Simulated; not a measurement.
TaSeS:

```
CELL_PARAMETERS angstrom
3.43333 0.00000 0.00000
-1.71666 2.97335 0.00000
0.00000 0.00000 6.39995
ATOMIC_POSITIONS crystal
Ta 0.00000 0.00000 0.01060
Se 0.66667 0.33333 0.74391
S 0.33333 0.66667 0.24549
```

The cell comes from a database or a generator and needn't be the stable form of this composition.

Base run:

```yaml
Program: an electronic-structure code
Functional: PBEsol
Potentials_or_basis: all-electron PAW datasets made for the crystal
Cutoff: 400 eV (chosen from the basis error)
k_mesh: 9 × 9 × 4
Occupations: fermi-dirac, width 0.05 eV
Spin: no spin polarisation
```

Its results: pressure -4.3 GPa; largest force 0.420 eV/Å.

After a change of settings the same cell gave: pressure -0.8 GPa; largest force 0.180 eV/Å. Which change was it?
A. potentials or basis from all-electron PAW datasets made for the crystal to all-electron LAPW, non-relativistic; cutoff from 400 eV (chosen from the basis error) to 263 eV (chosen from the basis error)
B. potentials or basis from all-electron PAW datasets made for the crystal to all-electron LAPW, scalar-relativistic; cutoff from 400 eV (chosen from the basis error) to 266 eV (chosen from the basis error); k mesh from 9 × 9 × 4 to 7 × 7 × 3
C. potentials or basis from all-electron PAW datasets made for the crystal to all-electron LAPW, scalar-relativistic; cutoff from 400 eV (chosen from the basis error) to 266 eV (chosen from the basis error)
D. potentials or basis from all-electron PAW datasets made for the crystal to all-electron LAPW, inner shells corrected to Dirac's equation; cutoff from 400 eV (chosen from the basis error) to 266 eV (chosen from the basis error)

A.

Caveats: this functional lacks dispersion, which binds the layers, so the pressure and a relaxed spacing across them are unreliable; the density of states is complete only up to the lowest level of the last band computed (some runs); relativity is left out, which matters for the heavier elements (some runs).

The runs don't all hold the same shells in valence.

Time and hardware: 5 timed runs behind this (inputs of 3 atoms) took 22 to 40 s of wall time each (median 37 s), on 2 threads of Arm Neoverse V1. Launch command: `dft run input.yaml --threads 2 --pin off --max-ram 8192MiB --backend cpu --events-out ev --progress --plain --runs-dir out`. The hosts were shared, and the program was a development build.
